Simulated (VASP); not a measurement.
Runs of VASP 6.6.1 on BPO4. It takes space group I-4 (No. 82, tetragonal). The conventional cell has a = 4.332 Å, b = 4.332 Å, c = 6.640 Å, α = 90.00°, β = 90.00°, γ = 90.00°. P (site symmetry -4) is surrounded by 4 O at 1.54 Å. O (site symmetry 1) has 1 B at 1.44 Å and 1 P at 1.54 Å as nearest neighbours. B (site symmetry -4) is surrounded by 4 O at 1.44 Å. 

```csv
task,level,cell,cutoff (eV),gap on the mesh (eV),pressure (GPa)
band structure,BLYP,as given,520,7.55,10.0
band structure,AM05,as given,520,7.55,-
band structure,PW91,as given,520,7.51,-
band structure,revPBE,as given,520,(a),-
relaxation of cell and atoms,PW91,relaxed,600,7.33,0.0
```

Alike in all rows: potentials or basis VASP PAW PBE potentials, release 64 (P, O, B); no spin polarisation; k mesh 9 × 9 × 9; smearing fermi-dirac 0.05 eV.

**Question.** Fill in the values left out.

**Answer.** (a) 7.67.

Caveats: the PAW data sets were made with another functional, which shifts forces and pressure a little; an odd mesh through Γ misses points on the zone boundary, where band edges often lie (some runs).

Runs at the PBE level aren't shown here.

Timing: 5 timed runs behind this (inputs of 6 atoms) needed 3.3 to 33 min of wall time each (median 5 min), on one MPI rank of Intel Xeon Platinum 8488C (Sapphire Rapids). For example: PW91 band structure, 3.3 min; PW91 cell relaxation, 33 min. Each time covers all that its run computed. The hosts were shared, so the times are rough.
